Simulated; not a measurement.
# Band structure of LaB$_{2}$Rh$_{2}$C

```yaml
crystal:
  lattice:
    - [-1.95224, 1.95224, 5.17988]
    - [1.95224, -1.95224, 5.17988]
    - [1.95224, 1.95224, -5.17988]
  atoms:
    - { symbol: La, position: [0.00000, 0.00000, 0.00000] }
    - { symbol: B, position: [0.35503, 0.35503, 0.00000] }
    - { symbol: B, position: [0.64497, 0.64497, 0.00000] }
    - { symbol: Rh, position: [0.25000, 0.75000, 0.50000] }
    - { symbol: Rh, position: [0.75000, 0.25000, 0.50000] }
    - { symbol: C, position: [0.50000, 0.50000, 0.00000] }
```

Atom numbers follow the list: La1, B2, B3, Rh4, Rh5, C6.

The cell is the one relaxed in the Materials Project (mp-6794), not relaxed further here; entries there can be hypothetical.

Spin polarisation is left out, and whether a magnetic state lies lower isn't shown here.

Spin–orbit coupling is left out, though it moves levels of the heavy atoms by tenths of an eV or more.

These are results of DFT, PBE, all-electron LAPW, scalar-relativistic, not measurements.

Settings: a Γ-centred 10×10×10 k mesh, Fermi–Dirac smearing of 0.05 eV, basis error target 0.5 meV/atom, no spin polarisation.

Points in fractions of the reciprocal vectors of this cell: Γ (0, 0, 0), X (0, 0, 0.5), P (0.25, 0.25, 0.25), N (0, 0.5, 0), M (0.5, 0.5, -0.5), S (0.286, 0.714, -0.286), S0 (-0.286, 0.286, 0.286). The path joins them by straight lines in the order Γ–X–P–N–Γ–M–S–S0–Γ; legs that retrace an earlier one aren't tabulated. Energies are in eV from the Fermi level.

Q: Metal or insulator at this level of theory?

A: No gap opens: metallic or semimetallic.

Q: Tabulate bands 55 to 61, counted from the lowest band of the run, along the path.

A: 
```csv
k (1/Å),point,band 55,band 56,band 57,band 58,band 59,band 60,band 61
0.00,Γ,-0.64,-0.03,0.01,0.01,0.12,1.26,2.56
0.16,,-0.83,-0.22,-0.12,0.03,0.49,1.38,2.52
0.33,,-1.05,-0.66,-0.35,0.11,1.20,1.58,2.21
0.49,,-1.00,-0.87,-0.61,0.16,1.60,1.73,1.96
0.65,,-0.82,-0.75,-0.73,-0.08,0.90,1.81,2.51
0.81,,-0.72,-0.70,-0.60,-0.40,0.22,1.85,2.75
0.98,,-1.06,-0.63,-0.63,-0.40,-0.03,1.86,2.63
1.14,X,-0.98,-0.71,-0.61,-0.60,0.15,1.86,2.55
1.18,,-0.98,-0.73,-0.61,-0.60,0.19,1.85,2.55
1.22,,-0.99,-0.79,-0.61,-0.60,0.30,1.80,2.56
1.27,,-0.99,-0.85,-0.61,-0.60,0.45,1.73,2.57
1.31,,-1.00,-0.91,-0.61,-0.60,0.63,1.62,2.58
1.35,,-1.01,-0.96,-0.61,-0.60,0.82,1.50,2.59
1.40,,-1.01,-0.99,-0.60,-0.60,1.00,1.35,2.61
1.44,P,-1.01,-1.01,-0.60,-0.60,1.18,1.18,2.62
1.56,,-1.01,-0.96,-0.62,-0.54,1.19,1.21,2.64
1.67,,-1.01,-0.88,-0.67,-0.47,1.24,1.30,2.71
1.79,,-1.07,-0.95,-0.66,-0.50,1.37,1.48,2.81
1.90,,-1.26,-1.12,-0.66,-0.65,1.59,1.76,2.87
2.02,,-1.50,-1.34,-0.87,-0.68,1.85,2.12,2.84
2.13,,-1.64,-1.60,-1.11,-0.68,2.05,2.48,2.82
2.25,N,-1.79,-1.61,-1.23,-0.67,2.12,2.68,2.81
2.37,,-1.62,-1.57,-1.20,-0.65,2.06,2.63,2.66
2.49,,-1.39,-1.27,-1.10,-0.62,1.97,2.36,2.45
2.61,,-1.13,-0.85,-0.84,-0.56,1.84,2.07,2.16
2.74,,-0.98,-0.52,-0.45,-0.38,1.33,1.82,2.19
2.86,,-0.83,-0.24,-0.22,-0.13,0.81,1.53,2.37
2.98,,-0.70,-0.07,-0.06,-0.01,0.35,1.33,2.51
3.11,Γ,-0.64,-0.03,0.01,0.01,0.12,1.26,2.56
3.19,,-0.63,-0.03,0.15,0.15,0.23,1.26,2.42
3.28,,-0.58,-0.02,0.49,0.49,0.52,1.26,2.04
3.37,,-0.51,-0.03,0.88,0.93,0.93,1.26,1.55
3.45,,-0.42,-0.03,1.00,1.26,1.26,1.39,1.39
3.54,,-0.33,-0.03,0.44,1.26,1.61,1.80,1.80
3.63,,-0.27,-0.08,-0.03,1.26,1.90,2.09,2.09
3.71,M,-0.25,-0.25,-0.03,1.26,2.02,2.19,2.19
3.81,,-0.28,-0.08,0.13,1.08,2.02,2.12,2.32
3.91,,-0.36,-0.22,0.57,0.71,1.77,2.12,2.55
4.01,,-0.49,-0.45,0.26,1.01,1.31,2.22,2.46
4.11,,-0.75,-0.66,-0.18,0.73,1.48,2.29,2.37
4.21,,-1.06,-0.90,-0.57,0.20,1.94,2.12,2.54
4.30,,-1.30,-1.26,-0.82,-0.19,1.96,2.36,2.68
4.40,S,-1.65,-1.45,-0.99,-0.43,1.86,2.69,2.73
4.50,,-1.71,-1.50,-1.06,-0.51,1.89,2.70,2.75
4.59,,-1.76,-1.56,-1.15,-0.61,2.01,2.69,2.79
4.68,,-1.79,-1.60,-1.22,-0.67,2.10,2.68,2.81
4.77,,-1.79,-1.60,-1.22,-0.67,2.10,2.68,2.81
4.87,,-1.76,-1.56,-1.15,-0.61,2.01,2.69,2.79
4.96,,-1.71,-1.50,-1.06,-0.51,1.89,2.70,2.75
5.05,S0,-1.65,-1.45,-0.99,-0.43,1.86,2.69,2.73
5.18,,-1.75,-1.55,-1.15,-0.61,1.82,2.57,2.73
5.31,,-1.64,-1.45,-1.24,-0.72,1.91,2.36,2.54
5.44,,-1.28,-1.22,-1.04,-0.72,2.09,2.09,2.10
5.58,,-1.10,-0.82,-0.56,-0.53,1.48,1.82,2.30
5.71,,-0.91,-0.42,-0.27,-0.20,0.87,1.55,2.47
5.84,,-0.72,-0.12,-0.09,-0.03,0.36,1.35,2.54
5.97,Γ,-0.64,-0.03,0.01,0.01,0.12,1.26,2.56
```

Run time: the run behind this (6 atoms in its input) took 5.9 min on 2 threads (processor not recorded). The command was `dft run input.yaml --threads 2 --pin off --max-ram 6144MiB --backend cpu --events-out ev --progress --plain --runs-dir out`. The program was a development build.
